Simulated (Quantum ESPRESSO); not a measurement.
# CdO2 (P-3m1) in Quantum ESPRESSO: equation of state

How stiff is CdO2 in PBE, and what volume does it want? The cell is scaled to several volumes.

Everything below comes from runs of Quantum ESPRESSO 7.5. Logs are shortened: lines on timing, memory, paths and dates and some standing lists are left out, and cuts for length are marked.

## (1) Starting point

Symmetry: P-3m1, No. 164, trigonal system. The conventional cell has a = 3.476 Å, b = 3.476 Å, c = 4.148 Å, α = 90.00°, β = 90.00°, γ = 120.00°. Cd (site symmetry -3m) has 6 O at 2.25 Å as nearest neighbours. O (site symmetry 3m) has 3 Cd at 2.25 Å as nearest neighbours.

The cell comes from a database or a generator and needn't be the stable form of this composition.

## (2) Single point, PBE, 13.60 Å³/atom

pw.in

```
&CONTROL
  calculation = 'scf'
  prefix = 'pwscf'
  outdir = './tmp'
  pseudo_dir = './pseudo'
  tprnfor = .true.
  tstress = .true.
  disk_io = 'nowf'
/
&SYSTEM
  ibrav = 0
  nat = 3
  ntyp = 2
  ecutwfc = 60
  ecutrho = 480
  nbnd = 19
  occupations = 'smearing'
  smearing = 'fd'
  degauss = 0.00367493
/
&ELECTRONS
  conv_thr = 6d-10
  electron_maxstep = 120
  mixing_beta = 0.5
/
ATOMIC_SPECIES
Cd   112.4140 Cd.pbe-dn-rrkjus_psl.0.3.1.UPF
O     15.9990 O.pbe-n-kjpaw_psl.0.1.UPF
CELL_PARAMETERS angstrom
   3.4052662036    0.0000000000    0.0000000000
  -1.7026331018    2.9490470388    0.0000000000
   0.0000000000    0.0000000000    4.0633976275
ATOMIC_POSITIONS crystal
Cd     0.0000000000    0.0000000000    0.0000000000
O      0.3333333333    0.6666666667    0.2442190000
O      0.6666666667    0.3333333333    0.7557810000
K_POINTS automatic
9 9 7 0 0 0
```

Potentials or basis: SSSP 1.3 efficiency PBE.

Launch:

```console
$ OMP_NUM_THREADS=1 pw.x -in pw.in > pw.out
```

pw.out:

```text
This program is part of the open-source Quantum ESPRESSO suite
     for quantum simulation of materials; please cite
         "P. Giannozzi et al., J. Phys.:Condens. Matter 21 395502 (2009);
         "P. Giannozzi et al., J. Phys.:Condens. Matter 29 465901 (2017);
         "P. Giannozzi et al., J. Chem. Phys. 152 154105 (2020);
     in publications or presentations arising from this work. More details at

     file Cd.pbe-dn-rrkjus_psl.0.3.1.UPF: wavefunction(s)  4D renormalized
     file O.pbe-n-kjpaw_psl.0.1.UPF: wavefunction(s)  2P renormalized
     Message from routine setup:
     using ibrav=0 with symmetry is DISCOURAGED, use correct ibrav instead

     G-vector sticks info
     --------------------
     sticks:   dense  smooth     PW     G-vecs:    dense   smooth      PW
     Sum        1369     673    199                48905    17221    2835

     Using Slab Decomposition

     bravais-lattice index     =            0
     lattice parameter (alat)  =       6.4350  a.u.
     unit-cell volume          =     275.3713 (a.u.)^3
     number of atoms/cell      =            3
     number of atomic types    =            2
     number of electrons       =        24.00
     number of Kohn-Sham states=           19
     kinetic-energy cutoff     =      60.0000  Ry
     charge density cutoff     =     480.0000  Ry
     scf convergence threshold =      6.0E-10
     mixing beta               =       0.5000
     number of iterations used =            8  plain     mixing
     Exchange-correlation= SLA  PW   PBX  PBC
                           (   1   4   3   4   0   0   0)

     celldm(1)=   6.435021  celldm(2)=   0.000000  celldm(3)=   0.000000
     celldm(4)=   0.000000  celldm(5)=   0.000000  celldm(6)=   0.000000

     crystal axes: (cart. coord. in units of alat)
               a(1) = (   1.000000   0.000000   0.000000 )
               a(2) = (  -0.500000   0.866025   0.000000 )
               a(3) = (   0.000000   0.000000   1.193269 )

     reciprocal axes: (cart. coord. in units 2 pi/alat)
               b(1) = (  1.000000  0.577350 -0.000000 )
               b(2) = (  0.000000  1.154701  0.000000 )
               b(3) = (  0.000000 -0.000000  0.838034 )

     PseudoPot. # 1 for Cd read from file:
     Cd.pbe-dn-rrkjus_psl.0.3.1.UPF
     Pseudo is Ultrasoft + core correction, Zval = 12.0
     Generated using "atomic" code by A. Dal Corso  v.5.0.99 svn rev. 10869
     Using radial grid of 1239 points,  6 beta functions with:
                l(1) =   0
                l(2) =   0
                l(3) =   1
                l(4) =   1
                l(5) =   2
                l(6) =   2
     Q(r) pseudized with 0 coefficients

     PseudoPot. # 2 for O  read from file:
     O.pbe-n-kjpaw_psl.0.1.UPF
     Pseudo is Projector augmented-wave + core cor, Zval =  6.0
     Generated using "atomic" code by A. Dal Corso  v.5.0.99 svn rev. 10869
     Shape of augmentation charge: BESSEL
     Using radial grid of 1095 points,  4 beta functions with:
                l(1) =   0
                l(2) =   0
                l(3) =   1
                l(4) =   1
     Q(r) pseudized with 0 coefficients

     atomic species   valence    mass     pseudopotential
     Cd               12.00   112.41400     Cd( 1.00)
     O                 6.00    15.99900     O ( 1.00)

     12 Sym. Ops., with inversion, found

   Cartesian axes

     site n.     atom                  positions (alat units)
         1        Cd     tau(   1) = (   0.0000000   0.0000000   0.0000000  )
         2        O      tau(   2) = (  -0.0000000   0.5773503   0.2914189  )
         3        O      tau(   3) = (   0.5000000   0.2886751   0.9018498  )

     number of k points=    69  Fermi-Dirac smearing, width (Ry)=  0.0037
                       cart. coord. in units 2pi/alat
        k(    1) = (   0.0000000   0.0000000   0.0000000), wk =   0.0035273
        k(    2) = (   0.0000000   0.0000000   0.1197192), wk =   0.0070547
        k(    3) = (   0.0000000   0.0000000   0.2394383), wk =   0.0070547
        k(    4) = (   0.0000000   0.0000000   0.3591575), wk =   0.0070547
        k(    5) = (   0.0000000   0.1283001   0.0000000), wk =   0.0211640
        k(    6) = (   0.0000000   0.1283001   0.1197192), wk =   0.0211640
[... 61 lines left out ...]
        k(   68) = (  -0.2222222   0.5132002  -0.2394383), wk =   0.0423280
        k(   69) = (  -0.2222222   0.5132002  -0.3591575), wk =   0.0423280

     Dense  grid:    48905 G-vectors     FFT dimensions: (  45,  45,  54)

     Smooth grid:    17221 G-vectors     FFT dimensions: (  32,  32,  40)

     Initial potential from superposition of free atoms

     starting charge      23.9951, renormalised to      24.0000
     Starting wfcs are   17 randomized atomic wfcs +    2 random wfcs

     Self-consistent Calculation

     iteration #  1     ecut=    60.00 Ry     beta= 0.50
     Davidson diagonalization with overlap
     ethr =  1.00E-02,  avg # of iterations =  6.1

     Threshold (ethr) on eigenvalues was too large:
     Diagonalizing with lowered threshold

     Davidson diagonalization with overlap
     ethr =  9.14E-04,  avg # of iterations =  1.1

     total energy              =    -205.19918516 Ry
     estimated scf accuracy    <       0.21602668 Ry

     iteration #  2     ecut=    60.00 Ry     beta= 0.50
     Davidson diagonalization with overlap
     ethr =  9.00E-04,  avg # of iterations =  2.2

     total energy              =    -205.25056487 Ry
     estimated scf accuracy    <       0.11187060 Ry

     iteration #  3     ecut=    60.00 Ry     beta= 0.50
     Davidson diagonalization with overlap
     ethr =  4.66E-04,  avg # of iterations =  1.4

     total energy              =    -205.27301181 Ry
     estimated scf accuracy    <       0.00415911 Ry

     iteration #  4     ecut=    60.00 Ry     beta= 0.50
     Davidson diagonalization with overlap
     ethr =  1.73E-05,  avg # of iterations =  3.6

     total energy              =    -205.27391239 Ry
     estimated scf accuracy    <       0.00063701 Ry

     iteration #  5     ecut=    60.00 Ry     beta= 0.50
     Davidson diagonalization with overlap
     ethr =  2.65E-06,  avg # of iterations =  3.7

     total energy              =    -205.27394800 Ry
     estimated scf accuracy    <       0.00001290 Ry

     iteration #  6     ecut=    60.00 Ry     beta= 0.50
     Davidson diagonalization with overlap
     ethr =  5.37E-08,  avg # of iterations =  2.4

     total energy              =    -205.27395264 Ry
     estimated scf accuracy    <       0.00000064 Ry

     iteration #  7     ecut=    60.00 Ry     beta= 0.50
     Davidson diagonalization with overlap
     ethr =  2.66E-09,  avg # of iterations =  3.8

     total energy              =    -205.27395295 Ry
     estimated scf accuracy    <       0.00000007 Ry

     iteration #  8     ecut=    60.00 Ry     beta= 0.50
     Davidson diagonalization with overlap
     ethr =  3.08E-10,  avg # of iterations =  2.1

     total energy              =    -205.27395298 Ry
     estimated scf accuracy    <          8.1E-09 Ry

     iteration #  9     ecut=    60.00 Ry     beta= 0.50
     Davidson diagonalization with overlap
     ethr =  3.39E-11,  avg # of iterations =  2.3

     total energy              =    -205.27395298 Ry
     estimated scf accuracy    <          1.1E-09 Ry

     iteration # 10     ecut=    60.00 Ry     beta= 0.50
     Davidson diagonalization with overlap
     ethr =  4.46E-12,  avg # of iterations =  1.6

     End of self-consistent calculation

          k = 0.0000 0.0000 0.0000 (  2173 PWs)   bands (ev):

   -12.0657 -10.4478  -2.0327  -2.0327  -1.6229  -0.9009  -0.9009   3.2132
     4.4049   4.4049   5.4661   5.4661   5.4769   9.0589  14.1243  19.5519
    19.5519  20.7441  24.4920

          k = 0.0000 0.0000 0.1197 (  2143 PWs)   bands (ev):

   -12.0085 -10.5212  -2.0288  -2.0288  -1.5591  -0.9056  -0.9056   3.2324
     4.3508   4.3508   5.1621   5.5306   5.5306   9.4438  13.9848  19.5712
    19.5712  20.7671  24.5917

          k = 0.0000 0.0000 0.2394 (  2149 PWs)   bands (ev):

   -11.8547 -10.7110  -2.0202  -2.0202  -1.4097  -0.9159  -0.9159   3.3131
     4.2458   4.2458   4.5229   5.6589   5.6589  10.3012  13.5007  19.6321
    19.6321  21.1745  24.1155

          k = 0.0000 0.0000 0.3592 (  2131 PWs)   bands (ev):

   -11.6813 -10.9129  -2.0133  -2.0133  -1.2826  -0.9238  -0.9238   3.5168
     3.9301   4.1727   4.1727   5.7508   5.7508  11.2086  12.7751  19.7034
    19.7034  22.0168  23.4791

          k = 0.0000 0.1283 0.0000 (  2175 PWs)   bands (ev):

   -11.9898 -10.5031  -1.9629  -1.9002  -1.5557  -0.9358  -0.9165   3.1311
     3.9868   4.2399   5.1835   5.5248   5.5985   9.5929  14.5261  18.6071
    19.7598  20.6522  23.5663

          k = 0.0000 0.1283 0.1197 (  2156 PWs)   bands (ev):

   -11.9360 -10.5682  -1.9679  -1.9127  -1.4875  -0.9441  -0.9185   3.0975
     3.9389   4.3371   5.2608   5.4073   5.4241   9.9048  14.3483  18.6315
    19.8443  20.5743  23.7339

          k = 0.0000 0.1283 0.2394 (  2139 PWs)   bands (ev):

   -11.7893 -10.7417  -1.9640  -1.9253  -1.3530  -0.9558  -0.9285   3.0778
     3.9430   4.3114   4.7528   5.4664   5.5316  10.6313  13.7866  18.7922
    19.9156  20.7924  23.9045

          k = 0.0000 0.1283 0.3592 (  2136 PWs)   bands (ev):

   -11.6212 -10.9317  -1.9540  -1.9311  -1.2480  -0.9618  -0.9391   3.1122
     3.9089   4.1940   4.4477   5.5385   5.6084  11.4386  13.0253  18.9976
    19.9141  21.2469  23.4666

          k = 0.0000 0.2566 0.0000 (  2166 PWs)   bands (ev):

   -11.7849 -10.6452  -1.7914  -1.6060  -1.3561  -1.0056  -0.9309   2.7188
     3.4980   3.8222   4.6598   5.5715   5.6613  10.7838  15.5375  17.1083
    20.2492  20.3780  21.7310

          k = 0.0000 0.2566 0.1197 (  2164 PWs)   bands (ev):

   -11.7451 -10.6840  -1.8076  -1.6820  -1.2742  -1.0236  -0.9285   2.5629
     3.7604   3.9804   4.7900   5.2825   5.4918  10.9623  15.2291  17.2259
    19.9775  20.3652  22.5673

          k = 0.0000 0.2566 0.2394 (  2161 PWs)   bands (ev):

   -11.6235 -10.8115  -1.8153  -1.7307  -1.2097  -1.0182  -0.9365   2.4745
     4.1045   4.1058   4.4312   5.2340   5.3734  11.4284  14.4377  17.5435
    19.9477  20.3996  23.1658

          k = 0.0000 0.2566 0.3592 (  2145 PWs)   bands (ev):

   -11.4721 -10.9712  -1.8089  -1.7362  -1.1968  -0.9849  -0.9485   2.4884
     3.9312   4.0685   4.4877   5.1919   5.4310  12.0249  13.5797  17.8692
    20.1344  20.3076  23.6335
[... 297 lines left out ...]
   -11.4528 -10.9141  -1.6721  -1.4971  -1.2030  -0.9721  -0.8880   2.3562
     3.0132   3.7719   4.4170   5.2405   5.8192  12.1066  14.9086  16.9464
    19.1665  20.5872  22.9450

          k =-0.1111 0.3208-0.3592 (  2158 PWs)   bands (ev):

   -11.3269 -11.0337  -1.6857  -1.5681  -1.1752  -0.9856  -0.8658   2.2912
     3.1410   3.8330   4.6411   4.9421   5.7513  12.5566  13.9702  17.3563
    19.3496  20.4728  23.0579

          k =-0.1111 0.4491-0.1197 (  2167 PWs)   bands (ev):

   -11.3080 -10.9728  -1.5716  -1.4618  -1.0323  -0.8163  -0.6967   1.8578
     2.7806   3.3991   4.0222   5.4673   5.6825  12.8256  15.4857  17.0357
    18.6524  20.7512  21.7822

          k =-0.1111 0.4491-0.2394 (  2163 PWs)   bands (ev):

   -11.2235 -11.0415  -1.6115  -1.5041  -0.9968  -0.7955  -0.6949   1.9827
     2.4595   3.3475   4.2939   5.3077   5.8419  12.9945  15.0608  16.5600
    18.8527  20.5381  22.7802

          k =-0.1111 0.4491-0.3592 (  2159 PWs)   bands (ev):

   -11.1557 -11.0930  -1.6485  -1.5608  -0.9620  -0.7742  -0.7274   2.0729
     2.3442   3.3849   4.4469   5.2583   5.7764  13.2403  14.2915  16.8751
    19.0456  20.2555  22.6153

          k =-0.2222 0.5132-0.1197 (  2167 PWs)   bands (ev):

   -11.1785 -11.0416  -1.4633  -1.3547  -0.9975  -0.8116  -0.7276   1.4143
     2.9779   3.5003   4.1112   5.0495   5.4082  13.3544  15.9038  17.3445
    17.7577  21.1101  21.7518

          k =-0.2222 0.5132-0.2394 (  2167 PWs)   bands (ev):

   -11.1368 -11.0661  -1.4972  -1.3860  -0.9716  -0.7876  -0.7080   1.6454
     2.6223   3.2004   4.0054   5.2613   5.7603  13.5088  15.6246  16.5815
    18.1181  20.4915  21.8438

          k =-0.2222 0.5132-0.3592 (  2167 PWs)   bands (ev):

   -11.1052 -11.0832  -1.5132  -1.4285  -0.9457  -0.7762  -0.6965   1.9017
     2.4183   3.0155   3.7410   5.5733   5.8806  13.7493  14.8068  16.9411
    18.4856  19.8115  21.2763

     the Fermi energy is     5.4984 ev

!    total energy              =    -205.27395298 Ry
     estimated scf accuracy    <          9.8E-11 Ry
     smearing contrib. (-TS)   =      -0.00269995 Ry
     internal energy E=F+TS    =    -205.27125303 Ry

     The total energy is F=E-TS. E is the sum of the following terms:
     one-electron contribution =     -53.02479159 Ry
     hartree contribution      =      46.63182887 Ry
     xc contribution           =     -57.40794751 Ry
     ewald contribution        =    -122.38902700 Ry
     one-center paw contrib.   =     -19.08131579 Ry

     convergence has been achieved in  10 iterations

     Forces acting on atoms (cartesian axes, Ry/au):

     atom    1 type  1   force =     0.00000000    0.00000000    0.00000000
     atom    2 type  2   force =     0.00000000    0.00000000    0.01102337
     atom    3 type  2   force =     0.00000000    0.00000000   -0.01102337

     Total force =     0.015589     Total SCF correction =     0.000002

     Computing stress (Cartesian axis) and pressure

          total   stress  (Ry/bohr**3)                   (kbar)     P=       -0.71
   0.00006321  -0.00000000   0.00000000            9.30       -0.00        0.00
   0.00000000   0.00006321  -0.00000000            0.00        9.30       -0.00
   0.00000000   0.00000000  -0.00014088            0.00        0.00      -20.72

=------------------------------------------------------------------------------=
   JOB DONE.
=------------------------------------------------------------------------------=
```

It took 35 s on 1 thread of Arm Neoverse V2, shared host; peak memory 0.25 GiB.

What came out:

| Item | Value |
| --- | --- |
| Free energy | -2792.8944 eV |
| Pressure | -0.1 GPa |
| Largest force | 0.283 eV/Å |
| Band gap on the k mesh | none (metal or under the smearing width) |

## (3) Single point, PBE, 13.89 Å³/atom

pw.in: that of step 2 with these lines changed.

```diff
@@ -29,5 +29,5 @@
 CELL_PARAMETERS angstrom
-   3.4052662036    0.0000000000    0.0000000000
-  -1.7026331018    2.9490470388    0.0000000000
-   0.0000000000    0.0000000000    4.0633976275
+   3.4292477416    0.0000000000    0.0000000000
+  -1.7146238708    2.9698156600    0.0000000000
+   0.0000000000    0.0000000000    4.0920140466
 ATOMIC_POSITIONS crystal
```

Potentials or basis: SSSP 1.3 efficiency PBE.

Launch:

```console
$ OMP_NUM_THREADS=1 pw.x -in pw.in > pw.out
```

Wall time 37 s (1 thread of Arm Neoverse V2, shared host); peak memory 0.26 GiB.

It converged, with:

```
Free energy            : -2792.8903 eV
Pressure               : -2.1 GPa
Largest force          : 0.158 eV/Å
Band gap on the k mesh : none (metal or under the smearing width)
```

## (4) Single point, PBE, 14.18 Å³/atom

pw.in: that of step 3 with these lines changed.

```diff
@@ -29,5 +29,5 @@
 CELL_PARAMETERS angstrom
-   3.4292477416    0.0000000000    0.0000000000
-  -1.7146238708    2.9698156600    0.0000000000
-   0.0000000000    0.0000000000    4.0920140466
+   3.4528984734    0.0000000000    0.0000000000
+  -1.7264492367    2.9902977946    0.0000000000
+   0.0000000000    0.0000000000    4.1202357249
 ATOMIC_POSITIONS crystal
```

Launch:

```console
$ OMP_NUM_THREADS=1 pw.x -in pw.in > pw.out
```

Run time: 46 s. Hardware: 1 thread of Arm Neoverse V2, shared host; peak memory 0.26 GiB.

Results (log left out):

| Quantity | Value |
| --- | --- |
| Free energy | -2792.8761 eV |
| Pressure | -3.8 GPa |
| Largest force | 0.042 eV/Å |
| Band gap on the k mesh | none (metal or under the smearing width) |

## (5) Single point, PBE, 14.47 Å³/atom

pw.in: that of step 4 with these lines changed.

```diff
@@ -29,5 +29,5 @@
 CELL_PARAMETERS angstrom
-   3.4528984734    0.0000000000    0.0000000000
-  -1.7264492367    2.9902977946    0.0000000000
-   0.0000000000    0.0000000000    4.1202357249
+   3.4762295762    0.0000000000    0.0000000000
+  -1.7381147881    3.0105031223    0.0000000000
+   0.0000000000    0.0000000000    4.1480760000
 ATOMIC_POSITIONS crystal
```

Launch:

```console
$ OMP_NUM_THREADS=1 pw.x -in pw.in > pw.out
```

Run time: 46 s. Hardware: 1 thread of Arm Neoverse V2, shared host; peak memory 0.27 GiB.

Results (log left out):

```
Free energy            : -2792.8531 eV
Pressure               : -5.3 GPa
Largest force          : 0.064 eV/Å
Band gap on the k mesh : none (metal or under the smearing width)
```

## (6) Single point, PBE, 14.76 Å³/atom

pw.in: that of step 5 with these lines changed.

```diff
@@ -29,5 +29,5 @@
 CELL_PARAMETERS angstrom
-   3.4762295762    0.0000000000    0.0000000000
-  -1.7381147881    3.0105031223    0.0000000000
-   0.0000000000    0.0000000000    4.1480760000
+   3.4992516350    0.0000000000    0.0000000000
+  -1.7496258175    3.0304408101    0.0000000000
+   0.0000000000    0.0000000000    4.1755475026
 ATOMIC_POSITIONS crystal
```

Potentials or basis: SSSP 1.3 efficiency PBE.

Launch:

```console
$ OMP_NUM_THREADS=1 pw.x -in pw.in > pw.out
```

Run time: 46 s. Hardware: 1 thread of Arm Neoverse V2, shared host; peak memory 0.28 GiB.

The run converged. Its results:

```
Free energy            : -2792.8221 eV
Pressure               : -6.7 GPa
Largest force          : 0.163 eV/Å
Band gap on the k mesh : none (metal or under the smearing width)
```

## (7) Single point, PBE, 15.05 Å³/atom

pw.in: that of step 6 with these lines changed.

```diff
@@ -29,5 +29,5 @@
 CELL_PARAMETERS angstrom
-   3.4992516350    0.0000000000    0.0000000000
-  -1.7496258175    3.0304408101    0.0000000000
-   0.0000000000    0.0000000000    4.1755475026
+   3.5219746850    0.0000000000    0.0000000000
+  -1.7609873425    3.0501195486    0.0000000000
+   0.0000000000    0.0000000000    4.2026622072
 ATOMIC_POSITIONS crystal
```

Launch:

```console
$ OMP_NUM_THREADS=1 pw.x -in pw.in > pw.out
```

It took 47 s on 1 thread of Arm Neoverse V2, shared host; peak memory 0.28 GiB.

It converged, with:

- Free energy: -2792.7844 eV
- Pressure: -7.8 GPa
- Largest force: 0.254 eV/Å
- Band gap on the k mesh: none (metal or under the smearing width)

## (8) Single point, PBE, 15.34 Å³/atom

pw.in: that of step 7 with these lines changed.

```diff
@@ -29,5 +29,5 @@
 CELL_PARAMETERS angstrom
-   3.5219746850    0.0000000000    0.0000000000
-  -1.7609873425    3.0501195486    0.0000000000
-   0.0000000000    0.0000000000    4.2026622072
+   3.5444082496    0.0000000000    0.0000000000
+  -1.7722041248    3.0695475854    0.0000000000
+   0.0000000000    0.0000000000    4.2294314780
 ATOMIC_POSITIONS crystal
```

Launch:

```console
$ OMP_NUM_THREADS=1 pw.x -in pw.in > pw.out
```

Wall time 47 s (1 thread of Arm Neoverse V2, shared host); peak memory 0.28 GiB.

The run converged. Its results:

```
Free energy            : -2792.7407 eV
Pressure               : -8.9 GPa
Largest force          : 0.339 eV/Å
Band gap on the k mesh : none (metal or under the smearing width)
```

## (9) Equation of state, PBE

Potentials or basis: SSSP 1.3 efficiency PBE.

No new run: the results of the series are fitted here.

Results:

| Property | Result |
| --- | --- |
| Equilibrium volume | 13.64 Å³/atom (rough: see the caveat) |
| Bulk modulus at fixed shape and positions | 99 GPa (rough) |

Energy against volume, from the lowest point:
| volume (Å³/atom) | energy (meV/atom) |
| --- | --- |
| 13.602 | 0.00 |
| 13.891 | 1.36 |
| 14.181 | 6.09 |
| 14.470 | 13.79 |
| 14.760 | 24.09 |
| 15.049 | 36.66 |
| 15.338 | 51.24 |

Caveat: the minimum lies near or beyond the end of the volumes run; the cell was scaled at fixed shape and fractional positions, which overstates the stiffness of a crystal with free parameters, most of all of layers and chains.
